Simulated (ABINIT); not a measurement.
A run of ABINIT 10.8.3 (patched build) is set up as follows.

File run.abi:

```
# Pseudopotentials
pp_dirpath "./"
pseudos "Bi.GGA_PBE-JTH.xml, In.GGA_PBE-JTH.xml"

# Structure
acell 9.3709628794 9.3709628794 9.1455185527
rprim
     1.0000000000     0.0000000000     0.0000000000
     0.0000000000     1.0000000000     0.0000000000
     0.0000000000     0.0000000000     1.0000000000
ntypat 2
znucl 83 49
natom 4
typat 1 1 2 2
xred
     0.5000000000     0.0000000000     0.6082000000
     0.0000000000     0.5000000000     0.3918000000
     0.5000000000     0.5000000000     0.0000000000
     0.0000000000     0.0000000000     0.0000000000

# Plane-wave basis
ecut 17.0
pawecutdg 34.0

# k points
kptopt 1
ngkpt 5 5 5
nshiftk 1
shiftk 0.0 0.0 0.0

# Exchange and correlation
ixc 11

# Bands and occupations
nband 34
occopt 3
tsmear 0.05 eV

# SCF cycle
nstep 100
tolvrs 1.0e-9

# Output
iomode 3
prtwf 0
prtden 0
prteig 0
prtebands 0
enunit 1
```

Potentials or basis: JTH PAW PBE v2.0.

Run with:

```sh
$ abinit run.abi > log 2>&1
```

Q: What does it give for the band gap on the k mesh?

A: None (metal or under the smearing width).

Q: Estimate the largest force.

A: 0.228 eV/Å.

Forces on the atoms (eV/Å):
```
Bi   0.000  0.000 -0.228
Bi   0.000  0.000  0.228
In   0.000  0.000  0.000
In   0.000  0.000  0.000
```

Caveat: spin-orbit coupling is left out, which moves the levels of the heavy elements.

Cost: the PBE single point behind this (4 atoms in its input) needed 42 s of wall time on one thread of AMD EPYC 9R45 (Zen 5). The host was shared with other jobs.
